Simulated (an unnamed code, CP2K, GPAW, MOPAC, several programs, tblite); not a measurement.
# Cs2O2 (Immm) from semi-empirical methods to plane-wave DFT

Cs2O2 (Immm) from a database structure, relaxed with r2SCAN in the unnamed code, was computed with several methods. It is orthorhombic, Immm (No. 71); a = 4.316 Å, b = 6.456 Å, c = 7.548 Å in the conventional setting, 26.29 Å³ an atom. Around Cs lie 6 O at 2.94–3.13 Å; around O lie 1 O at 1.50 Å and 6 Cs at 2.94–3.13 Å. No spin polarisation and no zero-point or thermal motion.

```cif
data_structure
_symmetry_space_group_name_H-M 'Immm'
_symmetry_Int_Tables_number 71
_cell_length_a 4.3159
_cell_length_b 6.4558
_cell_length_c 7.5483
_cell_angle_alpha 90.000
_cell_angle_beta 90.000
_cell_angle_gamma 90.000
_cell_volume 210.31
loop_
_atom_site_label
_atom_site_type_symbol
_atom_site_symmetry_multiplicity
_atom_site_Wyckoff_symbol
_atom_site_fract_x
_atom_site_fract_y
_atom_site_fract_z
_atom_site_occupancy
Cs1 Cs 4 i 0.00000 0.00000 0.25415 1
O1 O 4 g 0.50000 0.11592 0.50000 1
```

Gaps and times are for a single point on this cell; volume and bulk modulus come from each method's own relaxation or energy curve at fixed shape, which is too stiff where a cell has free coordinates or axes. Times are rough, from shared hosts (Arm Neoverse V1), and each method has its own mesh and cell size. A dagger marks a closed or tiny gap in a crystal that DFT finds insulating: a failure of the method or a wrong SCF state. A double dagger marks a value from a curve with shape and coordinates held. GFN1-xTB (tblite): levels, charges or heat of formation failed a check of plausibility, so no values are given. PM6 (MOPAC), PM7 (MOPAC), GFN1-xTB (tblite) treat a cluster of cells at its zone centre, which samples few k points: where these miss a band edge, the gap comes out too large for that reason alone. Gaps from k meshes are read at a limited set of points (mesh, symmetry points, PBE's band edges), so each method's own least gap may be somewhat smaller. xTB and the PM methods were fitted mostly to molecules, and can miss a solid's gap by electronvolts. Minimal bases can be far off for gaps. GLLB-SC's gap includes the derivative discontinuity. d marks a direct gap, i an indirect one (no mark: not told apart), a dash a value that wasn't computed or didn't pass its checks.

```csv
method,kind,gap (eV),own volume (Å³/atom),bulk modulus (GPa),atoms computed,processor time
light PBE (260 eV and a coarse mesh),light plane-wave,1.71 i,–,–,4,2.2 s
PM6 (MOPAC),semi-empirical,3.85,–,–,64,
GFN1-xTB (tblite),tight binding,–,–,–,64,
PM7 (MOPAC),semi-empirical,2.12,–,–,64,
PBE,semilocal,1.75 i,27.56,29‡,4,14 s
r2SCAN,semilocal,2.13 i,26.29,35‡,4,34 s
PBE/SZV (CP2K),small basis,overlap 0.24†,–,–,4,
GLLB-SC (GPAW),model potential,4.58,–,–,4,
PBE/DZVP (CP2K),small basis,1.66 i,27.51‡,32‡,4,
```

Against r2SCAN (2.13 eV) and with closed or daggered gaps left aside, the nearest gap at the points sampled is that of PM7 (MOPAC) (-0.01 eV) and the farthest that of GLLB-SC (GPAW) (+2.45 eV). r2SCAN is only a yardstick of convenience: semilocal gaps usually lie below measured ones, which GLLB-SC and hybrids aim to mend.

Volumes against r2SCAN's: PBE +4.8 %.

Runs without a result: GFN2-xTB (tblite) (single point), PBE/single zeta (GPAW) (single point).

Spin-orbit coupling is left out.
